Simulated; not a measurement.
Sensitivity of the gradients in AlN with oxygen replacing N to the input

This input was run with an electronic-structure code:

```yaml
crystal:
  lattice:
    - [9.339, 0.0, 0.0]
    - [-3.113, 5.391874164, 0.0]
    - [0.0, 0.0, 9.962]
  atoms:
    - { symbol: Al, position: [0.1112431834, 0.3334982255, -0.0096431843] }
    - { symbol: Al, position: [0.1115131497, 0.3337701811, 0.4994376083] }
    - { symbol: Al, position: [0.1109477906, 0.8333709231, -0.0010197804] }
    - { symbol: Al, position: [0.1112876708, 0.8335058103, 0.5010470094] }
    - { symbol: Al, position: [0.4450834208, 0.333973778, -0.0007830755] }
    - { symbol: Al, position: [0.4452592935, 0.333118239, 0.5003082328] }
    - { symbol: Al, position: [0.4451501789, 0.8338983366, -0.0006716726] }
    - { symbol: Al, position: [0.4457681755, 0.8353401361, 0.5003905537] }
    - { symbol: Al, position: [0.778138172, 0.3339915583, -0.0004817576] }
    - { symbol: Al, position: [0.7776947828, 0.3340002487, 0.5002520472] }
    - { symbol: Al, position: [0.7778849098, 0.8331648548, -0.0002498416] }
    - { symbol: Al, position: [0.7773475605, 0.8324384327, 0.5004253312] }
    - { symbol: Al, position: [0.224305611, 0.1644839617, 0.2515805607] }
    - { symbol: Al, position: [0.2232938147, 0.1663174533, 0.7482240617] }
    - { symbol: Al, position: [0.2246028822, 0.6726551442, 0.2514659216] }
    - { symbol: Al, position: [0.2233050668, 0.6687814446, 0.7483520471] }
    - { symbol: Al, position: [0.5566754556, 0.1682633904, 0.2493379361] }
    - { symbol: Al, position: [0.5558568097, 0.1668556973, 0.750063573] }
    - { symbol: Al, position: [0.5544387799, 0.6653997587, 0.2503064156] }
    - { symbol: Al, position: [0.5562629515, 0.6673863188, 0.7500293745] }
    - { symbol: Al, position: [0.8848131823, 0.163450573, 0.2517512616] }
    - { symbol: Al, position: [0.888086735, 0.1661382114, 0.748239721] }
    - { symbol: Al, position: [0.8897362218, 0.6676332781, 0.2507885513] }
    - { symbol: Al, position: [0.888628803, 0.6665732304, 0.7501780109] }
    - { symbol: O, position: [0.1105069397, 0.3329210904, 0.1840536104], spin: 1.0 }
    - { symbol: "N", position: [0.111591444, 0.3338613084, 0.6909544761] }
    - { symbol: "N", position: [0.111516007, 0.834014452, 0.1902075725] }
    - { symbol: "N", position: [0.1103396375, 0.8327533859, 0.6912652922] }
    - { symbol: "N", position: [0.4438858042, 0.3329605543, 0.1901901322] }
    - { symbol: "N", position: [0.4455716624, 0.3345039021, 0.6909224265] }
    - { symbol: "N", position: [0.4446541094, 0.8339041432, 0.1903914507] }
    - { symbol: "N", position: [0.4454247626, 0.8338817996, 0.6909494844] }
    - { symbol: "N", position: [0.7793972411, 0.334713161, 0.1904475268] }
    - { symbol: "N", position: [0.7778026667, 0.3340378927, 0.6908773556] }
    - { symbol: "N", position: [0.7776163848, 0.8332231595, 0.1908644399] }
    - { symbol: "N", position: [0.7780529742, 0.8330336455, 0.6909457045] }
    - { symbol: "N", position: [0.2225698672, 0.1665157356, 0.4412322902] }
    - { symbol: "N", position: [0.2228926944, 0.1665609245, 0.9397981497] }
    - { symbol: "N", position: [0.2228645394, 0.6677076499, 0.4411294053] }
    - { symbol: "N", position: [0.2229335836, 0.6679922151, 0.940006158] }
    - { symbol: "N", position: [0.5563230948, 0.167512153, 0.4398689494] }
    - { symbol: "N", position: [0.555903762, 0.1669138144, 0.9409836583] }
    - { symbol: "N", position: [0.5555463578, 0.6665750775, 0.4408301363] }
    - { symbol: "N", position: [0.555959945, 0.6671315126, 0.9410530073] }
    - { symbol: "N", position: [0.8888871847, 0.166610642, 0.4414205166] }
    - { symbol: "N", position: [0.8884619667, 0.1662884841, 0.9398799724] }
    - { symbol: "N", position: [0.8893116362, 0.6671739741, 0.4412269388] }
    - { symbol: "N", position: [0.8889927111, 0.6669373016, 0.9411724407] }
magnetization:
  spin_polarized: true
kpoints:
  mp_grid: { grid: [3, 4, 2] }
scf:
  occupations: { method: fermi_dirac, width: 0.01 }
hamiltonian:
  xc: lda
  pseudopotentials: { kind: paw }
output:
  forces: true
  stress: true
  populations: true
  efg:
    quadrupole_moments_barn: { Al: 0.1466, O: -0.02558, "N": 0.02044 }
    contact_densities: true
accuracy: low
```

```sh
dft run input.yaml --threads 4 --pin off --max-ram 10240MiB --backend cpu --events-out ev --progress --plain --runs-dir out
```

It converged. Of its output the block on the nuclei alone is shown, without the SCF iterations, energies, forces and stress (one atom of each set, the first 14 sets):

```
--- PAW observables at the nuclei: V_zz in 10²¹ V/m², potentials from the cell's mean, atoms counted from 1 ---
  atom   1  Al V_zz =    +3.686012   η = 0.0119   by run symmetry: allowed   C_q = +13.0661 MHz
            electrostatic potential = -1231.170550 V   contact ρ = 9981.990023 e/Å³   contact ρ_s (e/Å³): all electrons -0.000002, valence -0.000002
  atom   2  Al V_zz =    +0.424733   η = 0.0339   by run symmetry: allowed   C_q = +1.5056 MHz
            electrostatic potential = -1231.530415 V   contact ρ = 9981.512503 e/Å³   contact ρ_s (e/Å³): all electrons +0.000002, valence +0.000002
  atom   3  Al V_zz =    +0.624143   η = 0.3796   by run symmetry: allowed   C_q = +2.2124 MHz
            electrostatic potential = -1231.526075 V   contact ρ = 9981.590945 e/Å³   contact ρ_s (e/Å³): all electrons +0.000001, valence +0.000001
  atom   4  Al V_zz =    +0.323700   η = 0.9758   by run symmetry: allowed   C_q = +1.1474 MHz
            electrostatic potential = -1231.624900 V   contact ρ = 9981.656996 e/Å³   contact ρ_s (e/Å³): all electrons +0.000002, valence +0.000002
  atom   5  Al V_zz =    +0.562540   η = 0.3759   by run symmetry: allowed   C_q = +1.9941 MHz
            electrostatic potential = -1231.582640 V   contact ρ = 9981.623325 e/Å³   contact ρ_s (e/Å³): all electrons +0.000001, valence +0.000001
  atom   6  Al V_zz =    +0.383120   η = 0.4587   by run symmetry: allowed   C_q = +1.3581 MHz
            electrostatic potential = -1231.617108 V   contact ρ = 9981.626972 e/Å³   contact ρ_s (e/Å³): all electrons +0.000001, valence +0.000001
  atom   7  Al V_zz =    +0.573220   η = 0.3955   by run symmetry: allowed   C_q = +2.0319 MHz
            electrostatic potential = -1231.580829 V   contact ρ = 9981.612756 e/Å³   contact ρ_s (e/Å³): all electrons +0.000000, valence +0.000000
  atom   8  Al V_zz =    +0.379861   η = 0.5801   by run symmetry: allowed   C_q = +1.3465 MHz
            electrostatic potential = -1231.614940 V   contact ρ = 9981.626388 e/Å³   contact ρ_s (e/Å³): all electrons +0.000001, valence +0.000001
  atom   9  Al V_zz =    +0.530675   η = 0.3581   by run symmetry: allowed   C_q = +1.8811 MHz
            electrostatic potential = -1231.581373 V   contact ρ = 9981.620360 e/Å³   contact ρ_s (e/Å³): all electrons +0.000001, valence +0.000000
  atom  10  Al V_zz =    +0.403354   η = 0.4853   by run symmetry: allowed   C_q = +1.4298 MHz
            electrostatic potential = -1231.621681 V   contact ρ = 9981.656368 e/Å³   contact ρ_s (e/Å³): all electrons +0.000000, valence +0.000000
  atom  11  Al V_zz =    +0.539316   η = 0.4017   by run symmetry: allowed   C_q = +1.9118 MHz
            electrostatic potential = -1231.575715 V   contact ρ = 9981.615915 e/Å³   contact ρ_s (e/Å³): all electrons +0.000000, valence +0.000000
  atom  12  Al V_zz =    +0.400973   η = 0.5500   by run symmetry: allowed   C_q = +1.4214 MHz
            electrostatic potential = -1231.625362 V   contact ρ = 9981.675516 e/Å³   contact ρ_s (e/Å³): all electrons +0.000000, valence +0.000000
  atom  13  Al V_zz =    +2.616852   η = 0.2124   by run symmetry: allowed   C_q = +9.2761 MHz
            electrostatic potential = -1231.101193 V   contact ρ = 9982.145579 e/Å³   contact ρ_s (e/Å³): all electrons -0.000002, valence -0.000002
  atom  14  Al V_zz =    +0.745251   η = 0.3881   by run symmetry: allowed   C_q = +2.6417 MHz
            electrostatic potential = -1231.592550 V   contact ρ = 9981.641482 e/Å³   contact ρ_s (e/Å³): all electrons +0.000000, valence +0.000000
```

Problem. Can these gradients be trusted, and how do they compare with a run on standard settings?

Solution. Not as converged values. Against the standard input the change is `accuracy`: not typed → low; `hamiltonian.xc`: pbe → lda. A site carries the number of its first atom; V_zz in 10²¹ V/m².

```tsv
site	atom	V_zz standard	η standard	V_zz here	η here
Al1	1	3.69	0.01	3.69	0.01
Al13	13	2.65	0.21	2.62	0.21
Al15	15	2.66	0.19	2.62	0.19
O	25	0.15	0.66	0.17	0.73
N26	26	0.13	0.27	0.10	0.34
N37	37	0.47	0.20	0.43	0.19
N38	38	0.13	0.72	0.13	0.61
N39	39	0.45	0.17	0.41	0.17
N40	40	0.11	0.96	0.10	0.86
N41	41	0.062	0.44	0.036	0.59
N43	43	0.053	0.62	0.062	0.82
N45	45	0.42	0.18	0.38	0.18
```

The largest change of V_zz along a kept axis is on N39, from 0.45 to 0.41. In per cent, |V_zz| changes by -1 to 0 on Al (all sites that start above 2). On N47, N34, N42 (not in the table) the largest principal value lies along another axis in the second run, so the two V_zz can't be compared directly. The table leaves out 36 of the 48 sites, with |V_zz| up to 2.85; their tensors move by 0.03 at most along any direction. The statements above cover all sites. Its pressure is -3 GPa, against 5 GPa in the reference run. In the changed run the accuracy preset is low, so its values aren't converged ones.

On the reference run: The defect repeats with the cell of 48 atoms, so it feels its images: sites between two images don't show the values beside a lone defect, and zeros or small values of η there can come from the images' arrangement. Al and N carry a gradient in the pure host already, so the values there aren't the defect's effect alone. The centre was started off its lattice site, so that it could distort. The defect cell has no gap above 0.1 eV on its mesh, so the values can hang on the smearing and the k-mesh. The cell keeps the host's lattice, where the PBE pressure is 5 GPa. The start moments die out, and the run ends without spin.

Of two timed runs behind this (inputs of 48 atoms), the shorter took 2.4 min of wall time and the longer 7.5 min, on 4 threads of Arm Neoverse V1. The machines were shared, and the program was a development build.
